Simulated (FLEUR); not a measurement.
# GaAs under changes of volume

One of the cells (22.742 Å³/atom); the others are scaled copies at fixed shape and fractional positions:

```
As Ga
1.0
     3.99359    0.00000    0.00000
    -1.99680    3.45855    0.00000
     0.00000    0.00000    6.58611
As Ga
2 2
Direct
  0.66667 0.33333 0.87402
  0.33333 0.66667 0.37402
  0.66667 0.33333 0.49998
  0.33333 0.66667 0.99998
```

Measurements of this composition are mostly on another form, of space group No. 216.

```yaml
Program: FLEUR MaX-R8.1 (later development tree)
Functional: PBEsol
Potentials_or_basis: all-electron
Basis: FLAPW
Kmax: 4.71 1/bohr
k_mesh: 8 × 8 × 4
Occupations: fermi-dirac, width 0.05 eV
Spin: no spin polarisation
```

| volume (Å³/atom) | energy over the lowest point (meV/atom) | gap on the mesh (eV) |
| --- | --- | --- |
| 21.377 | 16.72 | 0.78 |
| 21.832 | 6.50 | 0.71 |
| 22.287 | ? | ? |
| 22.742 | 0.00 | 0.40 |
| 23.197 | 2.78 | 0.26 |
| 23.652 | 8.97 | 0.12 |
| 24.106 | 18.15 | none |

What does the run at 22.287 Å³/atom give?

Energy over the lowest point 1.10 meV/atom; gap on the mesh 0.55 eV.

Worked out: A Birch-Murnaghan fit of order 3 (a polynomial in V^(-2/3)) to the other rows has its minimum at 22.64 Å³/atom with B0 = V·E''(V) = 69 GPa and B' = 4.8 at fixed shape and positions, which overstates the stiffness. It gives 1.10 meV/atom at 22.287 Å³/atom, against the run's 1.10.

Energies are extrapolated to zero smearing.

A mesh can miss the band edges. Spin-orbit coupling on As, Ga is left out.

A gap of «none» marks a metal or a gap under the smearing width.

Run times: 7 timed runs behind this (PBEsol equation of state; inputs of 4 atoms) took 3 to 3.5 min of wall time each (median 3.1 min), on 4 MPI ranks of Intel Xeon Platinum 8259CL (Skylake/Cascade Lake). Launch command: `inpgen -f crystal.txt -profile fastHighL; mpirun -n 4 fleur_MPI -pe_per_kpt 1`. The hosts were shared, so the times are rough.
